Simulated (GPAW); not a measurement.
# Ru (P6_3/mmc) in GPAW: a series of runs

One crystal, Ru, is run at these levels: BP86, PBEsol+D3; tasks: relaxation of cell and atoms.

All numbers are computed with GPAW 26.7.0; they aren't measurements. Logs are shortened: lines on timing, memory, paths and dates and some standing lists are left out, and cuts for length are marked. The log counts tension as positive stress, the text compression.

### Step 1. The crystal as given

It takes space group P6_3/mmc (No. 194, hexagonal). The conventional cell has a = 2.706 Å, b = 2.706 Å, c = 4.282 Å, α = 90.00°, β = 90.00°, γ = 120.00°. Ru (site symmetry -6m2) is surrounded by 12 Ru at 2.65 to 2.71 Å.

### Step 2. Relaxation of cell and atoms, BP86, target pressure -2 GPa, at which the enthalpy is minimised

Input file run.py:

```python
from ase.filters import FrechetCellFilter
from ase.io import read, write
from ase.optimize import BFGS
from ase.units import GPa
from gpaw import GPAW, PW, setup_paths

setup_paths.insert(0, '.')

atoms = read('Ru.cif')

calc = GPAW(mode=PW(600),
            xc='GGA_X_B88+GGA_C_P86',
            kpts={'size': (8, 8, 5), 'gamma': True},
            occupations={'name': 'fermi-dirac', 'width': 0.05},
            nbands=29,
            convergence={'density': 1e-06, 'energy': 1e-06, 'eigenstates': 1e-10},
            maxiter=150,
            txt='gpaw.txt')
atoms.calc = calc
opt = BFGS(FrechetCellFilter(atoms, scalar_pressure=-2 * GPa), trajectory='relax.traj', logfile='-')
done = opt.run(fmax=0.05, steps=60)
calc.write('gs.gpw')
write('result.traj', atoms)
print('Converged:', done)
print('Cell:', atoms.cell.cellpar().round(4))
print('Volume:', round(atoms.get_volume(), 4))
print(atoms.get_scaled_positions().round(5))
```

Input file Ru.cif:

```cif
data_Ru
_cell_length_a 2.70580000
_cell_length_b 2.70580000
_cell_length_c 4.28190000
_cell_angle_alpha 90.00000000
_cell_angle_beta 90.00000000
_cell_angle_gamma 120.00000000
_space_group_name_H-M_alt 'P1'
_space_group_name_Hall 'P 1'
_space_group_IT_number 1
loop_
_space_group_symop_operation_xyz
'x,y,z'
loop_
_atom_site_label
_atom_site_type_symbol
_atom_site_symmetry_multiplicity
_atom_site_Wyckoff_symbol
_atom_site_fract_x
_atom_site_fract_y
_atom_site_fract_z
_atom_site_occupancy
Ru1 Ru 1 a 0.6666666667 0.3333333333 0.7500000000 1
Ru2 Ru 1 a 0.3333333333 0.6666666667 0.2500000000 1
```

Potentials or basis: PAW data sets generated in the run's folder for this functional, pw.

On the command line:

```bash
$ gpaw-setup -f GGA_X_B88+GGA_C_P86 Ru
$ OMP_NUM_THREADS=1 python run.py
```

gpaw.txt:

```text
__  _  _
 | _ |_)|_||  |
 |__||  | ||/\| - 26.7.0

Input parameters:
  mode=PW(ecut=600.0),
  convergence={'density': 1e-06, 'energy': 1e-06, 'eigenstates': 1e-10},
  kpts=MonkhorstPack(size=(8, 8, 5), gamma=True),
  maxiter=150,
  nbands=29,
  occupations=Occupations(name='fermi-dirac', width=0.05),
  xc=XC(name='GGA_X_B88+GGA_C_P86')

Diagonalizing LCAO Hamiltonian
Converting LCAO to pw mode

          Ru

        Ru

Atoms  # Å, Bohr magnetons
|   | symbol |         x |        y |        z |    initial magnetic moments |
|---|--------|-----------|----------|----------|-----------------------------|
| 0 |     Ru |  1.352900 | 0.781097 | 3.211425 | ( 0.0000,  0.0000,  0.0000) |
| 1 |     Ru | -0.000000 | 1.562194 | 1.070475 | ( 0.0000,  0.0000,  0.0000) |

Unit cell  # Å
| periodic |         x |        y |        z |  lengths |     angles |
|----------|-----------|----------|----------|----------|------------|
|      yes |  2.705800 | 0.000000 | 0.000000 | 2.705800 |  90.000000 |
|      yes | -1.352900 | 2.343292 | 0.000000 | 2.705800 |  90.000000 |
|      yes |  0.000000 | 0.000000 | 4.281900 | 4.281900 | 120.000000 |

Number of symmetries: 12
Symmetry operations  # r_c * U_cc + t_c -> r_c
|    | kind |            matrix            |
|----|------|------------------------------|
|  0 |  σ   |  1, 1, 0,  0,-1, 0,  0, 0, 1 |
|  1 |  S6  |  1, 1, 0, -1, 0, 0,  0, 0,-1 |
|  2 |  E   |  1, 0, 0,  0, 1, 0,  0, 0, 1 |
|  3 |  C2  |  1, 0, 0, -1,-1, 0,  0, 0,-1 |
|  4 |  C2  |  0, 1, 0,  1, 0, 0,  0, 0,-1 |
|  5 |  C3  |  0, 1, 0, -1,-1, 0,  0, 0, 1 |
|  6 |  S6  |  0,-1, 0,  1, 1, 0,  0, 0,-1 |
|  7 |  σ   |  0,-1, 0, -1, 0, 0,  0, 0, 1 |
|  8 |  σ   | -1, 0, 0,  1, 1, 0,  0, 0, 1 |
|  9 |  i   | -1, 0, 0,  0,-1, 0,  0, 0,-1 |
| 10 |  C3  | -1,-1, 0,  1, 0, 0,  0, 0, 1 |
| 11 |  C2  | -1,-1, 0,  0, 1, 0,  0, 0,-1 |

BZ-sampling:
  Number of BZ points: 320
  Number of IBZ points: 40

  Monkhorst-Pack size: [8, 8, 5]
  Monkhorst-Pack shift: [0.0625, 0.0625, 0.0]

K-points  # in reciprocal-cell coordinates
|     |                                coordinates |     weight |
|-----|--------------------------------------------|------------|
|   0 | (  0.00000000,   0.00000000,   0.00000000) | 0.00312500 |
|   1 | (  0.00000000,   0.00000000,   0.20000000) | 0.00625000 |
|   2 | (  0.00000000,   0.00000000,   0.40000000) | 0.00625000 |
|   3 | (  0.12500000,   0.00000000,  -0.40000000) | 0.01875000 |
|   4 | (  0.12500000,   0.00000000,  -0.20000000) | 0.01875000 |
|   5 | (  0.12500000,   0.00000000,   0.00000000) | 0.01875000 |
|   6 | (  0.12500000,   0.00000000,   0.20000000) | 0.01875000 |
|   7 | (  0.12500000,   0.00000000,   0.40000000) | 0.01875000 |
|   8 | (  0.25000000,  -0.12500000,   0.00000000) | 0.01875000 |
|   9 | (  0.25000000,  -0.12500000,   0.20000000) | 0.03750000 |
| ... |                                            |            |
|  39 | (  0.50000000,   0.50000000,   0.40000000) | 0.01875000 |

Plane wave coefficients: 929
Cutoff: 600.0 eV
[... 114 lines left out ...]
Fermi level: 13.368
Eigenvalues  # (at kpt = [0.000, 0.000, 0.000])
| band index |      eig [eV] | occ [0-2] |
|------------|---------------|-----------|
|          0 |       -59.750 |     2.000 |
|        ... |               |           |
|          9 |         7.246 |     2.000 |
|         10 |        10.789 |     2.000 |
|         11 |        10.789 |     2.000 |
|         12 |        10.954 |     2.000 |
|         13 |        11.461 |     2.000 |
|         14 |        11.461 |     2.000 |
[... 8 lines left out ...]
|         23 |        32.008 |     0.000 |
|         24 |        36.715 |     0.000 |
|        ... |               |           |
|         28 |        38.568 |     0.000 |

No gap
No difference between direct/indirect transitions

Stress tensor  # eV/Ang^3
|         x |         y |         z |
|-----------|-----------|-----------|
| -0.029468 |  0.000000 |  0.000000 |
|  0.000000 | -0.029468 |  0.000000 |
|  0.000000 |  0.000000 | -0.022322 |

Forces  # eV/Ang
|       x |        y |        z |
|---------|----------|----------|
| 0.00000 | -0.00000 | -0.00000 |  # Ru   0
| 0.00000 |  0.00000 |  0.00000 |  # Ru   1

Interpolating wave functions to new cell

          Ru

        Ru

Atoms  # Å, Bohr magnetons
|   | symbol |         x |        y |        z |    initial magnetic moments |
|---|--------|-----------|----------|----------|-----------------------------|
| 0 |     Ru |  1.358414 | 0.784281 | 3.222281 | ( 0.0000,  0.0000,  0.0000) |
| 1 |     Ru | -0.000000 | 1.568562 | 1.074094 | ( 0.0000,  0.0000,  0.0000) |

Unit cell  # Å
| periodic |         x |         y |         z |  lengths |     angles |
|----------|-----------|-----------|-----------|----------|------------|
|      yes |  2.716829 | -0.000000 | -0.000000 | 2.716829 |  90.000000 |
|      yes | -1.358414 |  2.352843 | -0.000000 | 2.716829 |  90.000000 |
|      yes |  0.000000 | -0.000000 |  4.296375 | 4.296375 | 120.000000 |

Number of symmetries: 12
Symmetry operations  # r_c * U_cc + t_c -> r_c
|    | kind |            matrix            |
|----|------|------------------------------|
|  0 |  σ   |  1, 1, 0,  0,-1, 0,  0, 0, 1 |
|  1 |  S6  |  1, 1, 0, -1, 0, 0,  0, 0,-1 |
|  2 |  E   |  1, 0, 0,  0, 1, 0,  0, 0, 1 |
|  3 |  C2  |  1, 0, 0, -1,-1, 0,  0, 0,-1 |
|  4 |  C2  |  0, 1, 0,  1, 0, 0,  0, 0,-1 |
|  5 |  C3  |  0, 1, 0, -1,-1, 0,  0, 0, 1 |
|  6 |  S6  |  0,-1, 0,  1, 1, 0,  0, 0,-1 |
|  7 |  σ   |  0,-1, 0, -1, 0, 0,  0, 0, 1 |
|  8 |  σ   | -1, 0, 0,  1, 1, 0,  0, 0, 1 |
|  9 |  i   | -1, 0, 0,  0,-1, 0,  0, 0,-1 |
| 10 |  C3  | -1,-1, 0,  1, 0, 0,  0, 0, 1 |
| 11 |  C2  | -1,-1, 0,  0, 1, 0,  0, 0,-1 |

BZ-sampling:
  Number of BZ points: 320
  Number of IBZ points: 40

  Monkhorst-Pack size: [8, 8, 5]
  Monkhorst-Pack shift: [0.0625, 0.0625, 0.0]

K-points  # in reciprocal-cell coordinates
|     |                                coordinates |     weight |
|-----|--------------------------------------------|------------|
|   0 | (  0.00000000,   0.00000000,   0.00000000) | 0.00312500 |
|   1 | (  0.00000000,   0.00000000,   0.20000000) | 0.00625000 |
|   2 | (  0.00000000,   0.00000000,   0.40000000) | 0.00625000 |
|   3 | (  0.12500000,   0.00000000,  -0.40000000) | 0.01875000 |
|   4 | (  0.12500000,   0.00000000,  -0.20000000) | 0.01875000 |
|   5 | (  0.12500000,   0.00000000,   0.00000000) | 0.01875000 |
|   6 | (  0.12500000,   0.00000000,   0.20000000) | 0.01875000 |
|   7 | (  0.12500000,   0.00000000,   0.40000000) | 0.01875000 |
|   8 | (  0.25000000,  -0.12500000,   0.00000000) | 0.01875000 |
|   9 | (  0.25000000,  -0.12500000,   0.20000000) | 0.03750000 |
| ... |                                            |            |
|  39 | (  0.50000000,   0.50000000,   0.40000000) | 0.01875000 |

Plane wave coefficients: 935
Cutoff: 600.0 eV
[... 112 lines left out ...]
Fermi level: 13.151
Eigenvalues  # (at kpt = [0.000, 0.000, 0.000])
| band index |      eig [eV] | occ [0-2] |
|------------|---------------|-----------|
|          0 |       -59.943 |     2.000 |
|        ... |               |           |
|          9 |         7.118 |     2.000 |
|         10 |        10.618 |     2.000 |
|         11 |        10.618 |     2.000 |
|         12 |        10.785 |     2.000 |
|         13 |        11.279 |     2.000 |
|         14 |        11.279 |     2.000 |
[... 8 lines left out ...]
|         23 |        31.748 |     0.000 |
|         24 |        36.309 |     0.000 |
|        ... |               |           |
|         28 |        38.251 |     0.000 |

No gap
No difference between direct/indirect transitions

Stress tensor  # eV/Ang^3
|         x |         y |         z |
|-----------|-----------|-----------|
| -0.006437 | -0.000000 |  0.000000 |
|  0.000000 | -0.006437 | -0.000000 |
|  0.000000 | -0.000000 | -0.000076 |

Forces  # eV/Ang
|        x |       y |        z |
|----------|---------|----------|
| -0.00000 | 0.00000 |  0.00000 |  # Ru   0
|  0.00000 | 0.00000 | -0.00000 |  # Ru   1

Interpolating wave functions to new cell

          Ru

        Ru

Atoms  # Å, Bohr magnetons
|   | symbol |         x |        y |        z |    initial magnetic moments |
|---|--------|-----------|----------|----------|-----------------------------|
| 0 |     Ru |  1.362894 | 0.786867 | 3.229342 | ( 0.0000,  0.0000,  0.0000) |
| 1 |     Ru | -0.000000 | 1.573734 | 1.076447 | ( 0.0000,  0.0000,  0.0000) |

Unit cell  # Å
| periodic |         x |        y |         z |  lengths |     angles |
|----------|-----------|----------|-----------|----------|------------|
|      yes |  2.725788 | 0.000000 |  0.000000 | 2.725788 |  90.000000 |
|      yes | -1.362894 | 2.360602 | -0.000000 | 2.725788 |  90.000000 |
|      yes | -0.000000 | 0.000000 |  4.305789 | 4.305789 | 120.000000 |

Number of symmetries: 12
Symmetry operations  # r_c * U_cc + t_c -> r_c
|    | kind |            matrix            |
|----|------|------------------------------|
|  0 |  σ   |  1, 1, 0,  0,-1, 0,  0, 0, 1 |
|  1 |  S6  |  1, 1, 0, -1, 0, 0,  0, 0,-1 |
|  2 |  E   |  1, 0, 0,  0, 1, 0,  0, 0, 1 |
|  3 |  C2  |  1, 0, 0, -1,-1, 0,  0, 0,-1 |
|  4 |  C2  |  0, 1, 0,  1, 0, 0,  0, 0,-1 |
|  5 |  C3  |  0, 1, 0, -1,-1, 0,  0, 0, 1 |
|  6 |  S6  |  0,-1, 0,  1, 1, 0,  0, 0,-1 |
|  7 |  σ   |  0,-1, 0, -1, 0, 0,  0, 0, 1 |
|  8 |  σ   | -1, 0, 0,  1, 1, 0,  0, 0, 1 |
|  9 |  i   | -1, 0, 0,  0,-1, 0,  0, 0,-1 |
| 10 |  C3  | -1,-1, 0,  1, 0, 0,  0, 0, 1 |
| 11 |  C2  | -1,-1, 0,  0, 1, 0,  0, 0,-1 |

BZ-sampling:
  Number of BZ points: 320
  Number of IBZ points: 40

  Monkhorst-Pack size: [8, 8, 5]
  Monkhorst-Pack shift: [0.0625, 0.0625, 0.0]

K-points  # in reciprocal-cell coordinates
|     |                                coordinates |     weight |
|-----|--------------------------------------------|------------|
|   0 | (  0.00000000,   0.00000000,   0.00000000) | 0.00312500 |
|   1 | (  0.00000000,   0.00000000,   0.20000000) | 0.00625000 |
|   2 | (  0.00000000,   0.00000000,   0.40000000) | 0.00625000 |
|   3 | (  0.12500000,   0.00000000,  -0.40000000) | 0.01875000 |
|   4 | (  0.12500000,   0.00000000,  -0.20000000) | 0.01875000 |
|   5 | (  0.12500000,   0.00000000,   0.00000000) | 0.01875000 |
|   6 | (  0.12500000,   0.00000000,   0.20000000) | 0.01875000 |
|   7 | (  0.12500000,   0.00000000,   0.40000000) | 0.01875000 |
|   8 | (  0.25000000,  -0.12500000,   0.00000000) | 0.01875000 |
|   9 | (  0.25000000,  -0.12500000,   0.20000000) | 0.03750000 |
| ... |                                            |            |
|  39 | (  0.50000000,   0.50000000,   0.40000000) | 0.01875000 |

Plane wave coefficients: 953
Cutoff: 600.0 eV
[... 112 lines left out ...]
Fermi level: 12.987
Eigenvalues  # (at kpt = [0.000, 0.000, 0.000])
| band index |      eig [eV] | occ [0-2] |
|------------|---------------|-----------|
|          0 |       -60.088 |     2.000 |
|        ... |               |           |
|          9 |         7.022 |     2.000 |
|         10 |        10.488 |     2.000 |
|         11 |        10.488 |     2.000 |
|         12 |        10.663 |     2.000 |
|         13 |        11.142 |     2.000 |
|         14 |        11.142 |     2.000 |
[... 8 lines left out ...]
|         23 |        31.553 |     0.000 |
|         24 |        35.995 |     0.000 |
|        ... |               |           |
|         28 |        38.009 |     0.000 |

No gap
No difference between direct/indirect transitions

Stress tensor  # eV/Ang^3
|        x |        y |        z |
|----------|----------|----------|
| 0.010767 | 0.000000 | 0.000000 |
| 0.000000 | 0.010767 | 0.000000 |
| 0.000000 | 0.000000 | 0.014955 |

Forces  # eV/Ang
|        x |        y |        z |
|----------|----------|----------|
|  0.00000 |  0.00000 | -0.00000 |  # Ru   0
| -0.00000 | -0.00000 |  0.00000 |  # Ru   1

# Writing to gs.gpw (mode='')
```

It took 54 s on 1 thread of Arm Neoverse V1, shared host; peak memory 0.17 GiB.

Results:

```yaml
Free_energy: -18.6071 eV
Relaxed_volume: 13.85 Å³/atom
Relaxed_cell: a = 2.726 Å, b = 2.726 Å, c = 4.306 Å, α = 90.00°, β = 90.00°, γ = 120.00°
Space_group_after_relaxing_to_0.05_Å: P6_3/mmc (No. 194)
Energy_change_on_relaxing_the_enthalpy_is_what_falls: -2.6 meV/atom
Ionic_steps: 3
Pressure_after_relaxing: -1.9 GPa
Band_gap_on_the_k_mesh: none (metal or under the smearing width)
```

Step by step:
```tsv
step	energy change (eV)	largest force (eV/Å)	pressure (GPa)	volume (Å³)
1	0.0000	0.0000	4.34	27.15
2	-0.0056	0.0000	0.69	27.46
3	-0.0052	0.0000	-1.95	27.71
```

Final structure:
```xyz
2
Lattice="2.7258 0.0000 0.0000 -1.3629 2.3606 0.0000 0.0000 0.0000 4.3058" Properties=species:S:1:pos:R:3 pbc="T T T"
Ru    1.3629    0.7869    3.2293
Ru    0.0000    1.5737    1.0764
```

Caveat: the real-space grid changes only in steps as the cell moves. Zero-point motion and thermal expansion aren't in these numbers.

### Step 3. Relaxation of cell and atoms, PBEsol+D3, target pressure 1 GPa, at which the enthalpy is minimised

Input file run.py:

```python
from ase.calculators.mixing import SumCalculator
from ase.filters import FrechetCellFilter
from ase.io import write
from ase.optimize import FIRE
from ase.spacegroup import crystal
from ase.units import GPa
from dftd3.ase import DFTD3
from gpaw import GPAW, PW, setup_paths

setup_paths.insert(0, '.')

# Ru 2c
atoms = crystal(['Ru'],
                basis=[[0.6666666667, 0.3333333333, 0.75]],
                spacegroup=194, setting=1,  # P6_3/mmc
                cellpar=[2.7058, 2.7058, 4.2819, 90.0, 90.0, 120.0],
                primitive_cell=True)

calc = GPAW(mode=PW(600),
            xc='PBEsol',
            kpts={'size': (8, 8, 5), 'gamma': True},
            occupations={'name': 'fermi-dirac', 'width': 0.05},
            nbands=29,
            convergence={'density': 1e-05, 'energy': 1e-05},
            maxiter=150,
            txt='gpaw.txt')
atoms.calc = SumCalculator([calc, DFTD3(method='pbesol', damping='d3zero')])
opt = FIRE(FrechetCellFilter(atoms, scalar_pressure=1 * GPa), trajectory='relax.traj', logfile='-')
done = opt.run(fmax=0.02, steps=40)
calc.write('gs.gpw')
write('result.traj', atoms)
print('Converged:', done)
print('Cell:', atoms.cell.cellpar().round(4))
print('Volume:', round(atoms.get_volume(), 4))
print(atoms.get_scaled_positions().round(5))
```

Potentials or basis: PAW data sets generated in the run's folder for this functional, pw.

On the command line:

```bash
$ gpaw-setup -f PBEsol Ru
$ OMP_NUM_THREADS=1 python run.py
```

gpaw.txt:

```text
__  _  _
 | _ |_)|_||  |
 |__||  | ||/\| - 26.7.0

Input parameters:
  mode=PW(ecut=600.0),
  convergence={'density': 1e-05, 'energy': 1e-05},
  kpts=MonkhorstPack(size=(8, 8, 5), gamma=True),
  maxiter=150,
  nbands=29,
  occupations=Occupations(name='fermi-dirac', width=0.05),
  xc=XC(name='PBEsol')

Diagonalizing LCAO Hamiltonian
Converting LCAO to pw mode

          Ru

        Ru

Atoms  # Å, Bohr magnetons
|   | symbol |         x |        y |        z |    initial magnetic moments |
|---|--------|-----------|----------|----------|-----------------------------|
| 0 |     Ru |  1.352900 | 0.781097 | 3.211425 | ( 0.0000,  0.0000,  0.0000) |
| 1 |     Ru | -0.000000 | 1.562194 | 1.070475 | ( 0.0000,  0.0000,  0.0000) |

Unit cell  # Å
| periodic |         x |        y |        z |  lengths |     angles |
|----------|-----------|----------|----------|----------|------------|
|      yes |  2.705800 | 0.000000 | 0.000000 | 2.705800 |  90.000000 |
|      yes | -1.352900 | 2.343292 | 0.000000 | 2.705800 |  90.000000 |
|      yes |  0.000000 | 0.000000 | 4.281900 | 4.281900 | 120.000000 |

Number of symmetries: 12
Symmetry operations  # r_c * U_cc + t_c -> r_c
|    | kind |            matrix            |
|----|------|------------------------------|
[... 190 lines left out ...]

Interpolating wave functions to new cell

          Ru
[... 194 lines left out ...]
No gap
No difference between direct/indirect transitions

Stress tensor  # eV/Ang^3
|        x |         y |         z |
|----------|-----------|-----------|
| 0.007415 |  0.000000 |  0.000000 |
| 0.000000 |  0.007415 | -0.000000 |
| 0.000000 | -0.000000 |  0.010835 |

Forces  # eV/Ang
|       x |        y |        z |
|---------|----------|----------|
| 0.00000 | -0.00000 |  0.00011 |  # Ru   0
| 0.00000 |  0.00000 | -0.00011 |  # Ru   1

Interpolating wave functions to new cell

          Ru
[... 619 lines left out ...]
Stress tensor  # eV/Ang^3
|         x |         y |         z |
|-----------|-----------|-----------|
| -0.056013 | -0.000000 |  0.000000 |
| -0.000000 | -0.056013 |  0.000000 |
| -0.000000 |  0.000000 | -0.058208 |

Forces  # eV/Ang
|        x |       y |        z |
|----------|---------|----------|
|  0.00000 | 0.00000 |  0.00002 |  # Ru   0
| -0.00000 | 0.00000 | -0.00002 |  # Ru   1

Interpolating wave functions to new cell

          Ru
[... 413 lines left out ...]
Forces  # eV/Ang
|        x |        y |        z |
|----------|----------|----------|
|  0.00000 |  0.00000 |  0.00002 |  # Ru   0
| -0.00000 | -0.00000 | -0.00002 |  # Ru   1

# Writing to gs.gpw (mode='')
```

It took 87 s on 1 thread of Arm Neoverse V1, shared host; peak memory 0.2 GiB.

Results:

```
Free energy                                            : -21.7634 eV
Relaxed volume                                         : 12.97 Å³/atom
Relaxed cell                                           : a = 2.666 Å, b = 2.666 Å, c = 4.216 Å, α = 90.00°, β = 90.00°, γ = 120.00°
Space group after relaxing (to 0.05 Å)                 : P6_3/mmc (No. 194)
Energy change on relaxing (the enthalpy is what falls) : -23.9 meV/atom
Ionic steps                                            : 7
Pressure after relaxing                                : 1.1 GPa
Band gap on the k mesh                                 : none (metal or under the smearing width)
Dispersion energy per atom                             : -0.464 eV
```

Stress tensor (GPa, compression positive):
```
1.03 0.00 0.00
0.00 1.03 0.00
0.00 0.00 1.20
```

The path:
```csv
step,energy change (eV),largest force (eV/Å),pressure (GPa),volume (Å³)
1,0.0000,0.0001,-13.80,27.15
2,-0.0337,0.0001,-8.01,26.64
3,-0.0467,0.0001,2.41,25.86
4,-0.0468,0.0000,2.26,25.87
5,-0.0472,0.0000,1.96,25.89
6,-0.0475,0.0000,1.55,25.92
7,-0.0479,0.0000,1.09,25.95
```

Final structure:
```
Ru
1.0
     2.66597    0.00000    0.00000
    -1.33298    2.30879    0.00000
     0.00000    0.00000    4.21566
Ru
2
Cartesian
  1.3330 0.7696 3.1617
  0.0000 1.5392 1.0539
```

Levels at points of the mesh, in eV from the Fermi level:
```csv
k point,band 12,band 13,band 14,band 15,band 16,band 17,band 18,band 19,band 20,band 21
"(0.00, 0.00, 0.00)",-2.77,-2.57,-2.03,-2.03,-1.48,-1.48,1.27,1.27,1.34,10.86
"(0.50, 0.50, 0.00)",-3.22,-2.19,-1.87,-1.60,1.55,2.01,2.08,4.33,6.47,11.54
```

Caveat: the real-space grid changes only in steps as the cell moves; pairwise dispersion overbinds metals, which lowers pressure and volume.
